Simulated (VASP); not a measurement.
Wanted: an ASE script for a VASP 6.6.1 run.

* Task: single point
* Functional: AM05
* Dispersion: D4
* Potentials or basis: VASP PAW PBE potentials, release 64 (Si, C)
* Cutoff: 500 eV
* k mesh: 10 × 10 × 10
* Occupations: tetrahedron
* Spin: no spin polarisation
* Further INCAR settings: ALGO = Fast; EDIFF = 1.00e-06

The structure of SiC (Moissanite 3C) lies in SiC.cif:

```cif
data_SiC
_cell_length_a 4.35800000
_cell_length_b 4.35800000
_cell_length_c 4.35800000
_cell_angle_alpha 90.00000000
_cell_angle_beta 90.00000000
_cell_angle_gamma 90.00000000
_space_group_name_H-M_alt 'F-43m'
_space_group_name_Hall 'F -4 2 3'
_space_group_IT_number 216
loop_
_space_group_symop_operation_xyz
'x,y,z'
'y,-x,-z'
'-x,-y,z'
'-y,x,-z'
'x,-y,-z'
'y,x,z'
'-x,y,-z'
'-y,-x,z'
'z,x,y'
'-z,y,-x'
'z,-x,-y'
'-z,-y,x'
'-z,x,-y'
'z,y,x'
'-z,-x,y'
'z,-y,-x'
'y,z,x'
'-x,-z,y'
'-y,z,-x'
'x,-z,-y'
'-y,-z,x'
'x,z,y'
'y,-z,-x'
'-x,z,-y'
'x,y+1/2,z+1/2'
'y,-x+1/2,-z+1/2'
'-x,-y+1/2,z+1/2'
'-y,x+1/2,-z+1/2'
'x,-y+1/2,-z+1/2'
'y,x+1/2,z+1/2'
'-x,y+1/2,-z+1/2'
'-y,-x+1/2,z+1/2'
'z,x+1/2,y+1/2'
'-z,y+1/2,-x+1/2'
'z,-x+1/2,-y+1/2'
'-z,-y+1/2,x+1/2'
'-z,x+1/2,-y+1/2'
'z,y+1/2,x+1/2'
'-z,-x+1/2,y+1/2'
'z,-y+1/2,-x+1/2'
'y,z+1/2,x+1/2'
'-x,-z+1/2,y+1/2'
'-y,z+1/2,-x+1/2'
'x,-z+1/2,-y+1/2'
'-y,-z+1/2,x+1/2'
'x,z+1/2,y+1/2'
'y,-z+1/2,-x+1/2'
'-x,z+1/2,-y+1/2'
'x+1/2,y,z+1/2'
'y+1/2,-x,-z+1/2'
'-x+1/2,-y,z+1/2'
'-y+1/2,x,-z+1/2'
'x+1/2,-y,-z+1/2'
'y+1/2,x,z+1/2'
'-x+1/2,y,-z+1/2'
'-y+1/2,-x,z+1/2'
'z+1/2,x,y+1/2'
'-z+1/2,y,-x+1/2'
'z+1/2,-x,-y+1/2'
'-z+1/2,-y,x+1/2'
'-z+1/2,x,-y+1/2'
'z+1/2,y,x+1/2'
'-z+1/2,-x,y+1/2'
'z+1/2,-y,-x+1/2'
'y+1/2,z,x+1/2'
'-x+1/2,-z,y+1/2'
'-y+1/2,z,-x+1/2'
'x+1/2,-z,-y+1/2'
'-y+1/2,-z,x+1/2'
'x+1/2,z,y+1/2'
'y+1/2,-z,-x+1/2'
'-x+1/2,z,-y+1/2'
'x+1/2,y+1/2,z'
'y+1/2,-x+1/2,-z'
'-x+1/2,-y+1/2,z'
'-y+1/2,x+1/2,-z'
'x+1/2,-y+1/2,-z'
'y+1/2,x+1/2,z'
'-x+1/2,y+1/2,-z'
'-y+1/2,-x+1/2,z'
'z+1/2,x+1/2,y'
'-z+1/2,y+1/2,-x'
'z+1/2,-x+1/2,-y'
'-z+1/2,-y+1/2,x'
'-z+1/2,x+1/2,-y'
'z+1/2,y+1/2,x'
'-z+1/2,-x+1/2,y'
'z+1/2,-y+1/2,-x'
'y+1/2,z+1/2,x'
'-x+1/2,-z+1/2,y'
'-y+1/2,z+1/2,-x'
'x+1/2,-z+1/2,-y'
'-y+1/2,-z+1/2,x'
'x+1/2,z+1/2,y'
'y+1/2,-z+1/2,-x'
'-x+1/2,z+1/2,-y'
loop_
_atom_site_label
_atom_site_type_symbol
_atom_site_symmetry_multiplicity
_atom_site_Wyckoff_symbol
_atom_site_fract_x
_atom_site_fract_y
_atom_site_fract_z
_atom_site_occupancy
Si1 Si 4 a 0.0000000000 0.0000000000 0.0000000000 1
C1 C 4 c 0.2500000000 0.2500000000 0.2500000000 1
```

These files were run (other wordings do the same):

run.py

```python
from ase.calculators.vasp import Vasp
from ase.dft.bandgap import bandgap
from ase.io import read

atoms = read('SiC.cif', primitive_cell=True, subtrans_included=False)
calc = Vasp(
    directory='calc',
    xc='am05',
    pp='PBE',
    setups='minimal',
    prec='Accurate',
    encut=500,
    ediff=1e-06,
    ismear=-5,
    sigma=0.05,
    lreal=False,
    lasph=True,
    nelm=100,
    algo='Fast',
    isif=2,
    lwave=False,
    lcharg=False,
    ivdw=13,
    kpts=[10, 10, 10],
    gamma=True,
)
atoms.calc = calc

print('energy (eV):', atoms.get_potential_energy())
print('free energy (eV):', atoms.get_potential_energy(force_consistent=True))
print('forces (eV/A):')
print(atoms.get_forces())
print('stress (eV/A^3, Voigt):', atoms.get_stress())
print('Fermi level (eV):', calc.get_fermi_level())
gap, top, bottom = bandgap(calc)
print('band gap (eV):', gap, 'from (spin, k, band)', top, 'to', bottom)
```

Potentials or basis: VASP PAW PBE potentials, release 64 (Si, C).

Run with:

```sh
$ python run.py
```

Results of the run:

```
Pressure                   : -2.8 GPa
Band gap on the k mesh     : 1.23 eV, indirect (least direct gap 4.45 eV)
Dispersion energy per atom : -0.186 eV
```

Caveat: the PAW data sets were made with another functional, which shifts forces and pressure a little.

It took 26 s on 1 thread of AMD EPYC 7R43 64-Core Processor (Zen 3), with other jobs on the host, peak memory 0.09 GiB.
